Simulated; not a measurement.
The system is TePt.

```
Pt Te
1.0
     1.98157    1.14406    6.66103
    -1.98157    1.14406    6.66103
     0.00000   -2.28812    6.66103
Pt Te
2 2
Direct
  0.12967 0.12967 0.12967
  0.87033 0.87033 0.87033
  0.40200 0.40200 0.40200
  0.59800 0.59800 0.59800
```

| Item | Value |
| --- | --- |
| Program | unnamed code |
| Task | relaxation of cell and atoms |
| Functional | PBE |
| Potentials or basis | built-in PAW |
| Cutoff | 420 eV (not typed: the program's choice for these potentials) |
| k mesh | 8 × 8 × 8 |
| Occupations | fermi-dirac, width 0.05 eV |
| Spin | no spin polarisation |
| Hubbard terms | Pt d U = 3 eV |

At the start: volume 22.65 Å³/atom.

Q: How do energy, volume and symmetry change on relaxing?

A: It ends after 4 steps and the volume is 23.66 Å³/atom (+4.5 %); space group R-3m (No. 166, to 0.05 Å).

Step by step:
```
step  energy change (eV)  largest force (eV/Å)  volume (Å³)
   1              0.0000                0.4142        90.60
   2             -0.0550                0.0428        94.91
   3             -0.0553                0.0095        94.66
   4             -0.0564                0.0094        94.66
```

Final structure:
```
Pt Te
1.0
     2.01427    1.16294    6.73479
    -2.01427    1.16294    6.73479
     0.00000   -2.32587    6.73479
Pt Te
2 2
Direct
  0.13023 0.13023 0.13023
  0.86977 0.86977 0.86977
  0.40278 0.40278 0.40278
  0.59722 0.59722 0.59722
```

Caveat: the plane-wave basis is chosen anew once the cell has moved, so the energies of steps on either side of that aren't comparable; U without spin polarisation on a metal has little footing; the U is typed as a test and isn't derived for this compound.

The PBE+U cell relaxation behind this (4 atoms in its input) needed 72 s of wall time on 2 threads of Arm Neoverse N1, with a peak memory of 0.64 GiB. Launch command: `dft run input.yaml --threads 2 --pin off --max-ram 5632MiB --backend cpu --events-out ev --progress --plain --runs-dir out`. The host was shared, so the time is rough. The program was a development build.
